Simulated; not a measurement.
SrGaSiH, DFT, PBEsol, PAW with the program's default frozen-core files, scalar-relativistic, run on 1 thread of AMD EPYC 7R43 64-Core Processor (Zen 3) on a shared host.

The cell is COD entry 4124020, as deposited and not checked against the literature; nothing was relaxed. The listed cell was then made from it by scaling, straining or moving an atom.

Command: `dft run input.yaml --threads 1 --pin off --max-ram 4096MiB --backend cpu --events-out ev --progress --plain --runs-dir out`

```yaml
crystal:
  lattice:
    - [4.1599906721, 0.0, 0.0]
    - [-2.079995336, 3.6026576015, 0.0]
    - [0.0, 0.0, 4.9689251629]
  atoms:
    - { symbol: Sr, position: [0.0, 0.0, 0.0] }
    - { symbol: Ga, position: [0.6666666667, 0.3333333333, 0.5494] }
    - { symbol: Si, position: [0.3333333333, 0.6666666667, 0.4444] }
    - { symbol: H, position: [0.6666666667, 0.3333333333, 0.9031] }
kpoints:
  mp_grid: { grid: [7, 7, 5] }
scf:
  occupations: { method: fermi_dirac, width: 0.02 }
hamiltonian:
  xc: pbesol
  pseudopotentials: { kind: paw }
output:
  forces: true
  stress: true
  eigenvalues: true
  efg: { contact_densities: true }
  write_density: true
  write_potential: true
  elf: true
  volumetric_format: npy
```

**Question.** How large is the problem that the program sets up?

**Answer.** 32 irreducible k-points, 1427 plane waves at Γ, 18 bands.

**Question.** About how long does it take, and how much memory does it use?

**Answer.** 10 s of wall time for 7 SCF iterations, with a peak of 0.48 GiB. Times on shared machines scatter by tens of per cent.

**Question.** And the same cell and mesh by crystal-made all-electron datasets, asked for forces, stress, eigenvalues, efg, on the same hardware?

**Answer.** 22 s, peak memory 0.71 GiB.
